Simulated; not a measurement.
**EuIrGe3**

Method: PBE, scalar-relativistic; collinear spin; PAW, 420 eV, Γ-centred 10×10×10 mesh, 0.05 eV Gaussian smearing. The datasets are the program's generated set soft_2.

```cif
data_structure
_symmetry_space_group_name_H-M 'P 1'
_symmetry_Int_Tables_number 1
_cell_length_a 5.9670
_cell_length_b 5.9670
_cell_length_c 5.9670
_cell_angle_alpha 136.158
_cell_angle_beta 136.158
_cell_angle_gamma 63.737
_cell_volume 100.59
loop_
_atom_site_label
_atom_site_type_symbol
_atom_site_fract_x
_atom_site_fract_y
_atom_site_fract_z
_atom_site_occupancy
Eu1 Eu 0.00196 0.00196 0.00000 1
Ge1 Ge 0.24341 0.74341 0.50000 1
Ge2 Ge 0.74341 0.24341 0.50000 1
Ge3 Ge 0.58532 0.58532 0.00000 1
Ir1 Ir 0.34849 0.34849 0.00000 1
```

The chain of runs began from a structure of the Materials Project database, expanded in volume; all values here are this work's own. Such entries can be computed or ordered models and not known phases.

Magnetic state: ferromagnetic, site spin moments Eu 6.69 μB.

The cell above was scaled in volume, and shape and atoms were relaxed at each volume within its symmetry. Energies are counted from the cell above.

The cell is relaxed to zero pressure at this level.

```json
{"V (Å³/atom)": "19.31", "ΔE (meV/atom)": "10.0", "P (GPa)": "4.2", "largest moment (μB)": "6.67"}
{"V (Å³/atom)": "19.72", "ΔE (meV/atom)": "2.4", "P (GPa)": "2.0", "largest moment (μB)": "6.68"}
{"V (Å³/atom)": "20.12", "ΔE (meV/atom)": "0.0", "P (GPa)": "0.0", "largest moment (μB)": "6.69"}
{"V (Å³/atom)": "20.52", "ΔE (meV/atom)": "2.2", "P (GPa)": "-1.7", "largest moment (μB)": "6.71"}
{"V (Å³/atom)": "20.92", "ΔE (meV/atom)": "8.5", "P (GPa)": "-3.3", "largest moment (μB)": "6.71"}
```

**Question.** What do the points give for the equilibrium volume, the bulk modulus and its pressure derivative (third-order Birch–Murnaghan)?

**Answer.** V0 = 20.12 Å³/atom, B0 = 92 GPa, B0′ = 5.0.

B0·V0 = 91.8 GPa × 20.12 Å³ = 11.53 eV/atom sets the scale: near the minimum ΔE ≈ ½ B0 V0 x², with x = V/V0 − 1, and a pressure of 0.9 GPa squeezes the volume by about 1 %. At the ends of the curve: x = −4.0 % predicts 9.2 meV/atom and the run gives 10.0; x = +4.0 % predicts 9.2 meV/atom and the run gives 8.5. The curve is steeper than the parabola on the compressed side and flatter on the expanded side: the bulk modulus rises with pressure.

Without a U the 4f levels of Eu lie too near the Fermi level, so their share of the states there, and what hangs on it, is overstated. No spin–orbit coupling, a notable omission for heavy elements. The run wasn't fully tested for a lower electronic state. Site moments are of spin, integrated over atomic spheres. The run is a metal.

Run times: 5 of the runs behind this (inputs of 5 atoms) needed 2.9 to 3.2 min of wall time each (median 3 min), on 4 threads of Arm Neoverse V2. Launch command: `dft run input.yaml --threads 4 --pin off --max-ram 7168MiB --backend cpu --events-out ev --progress --plain --runs-dir out`. The hosts were shared, and the program was a development build.
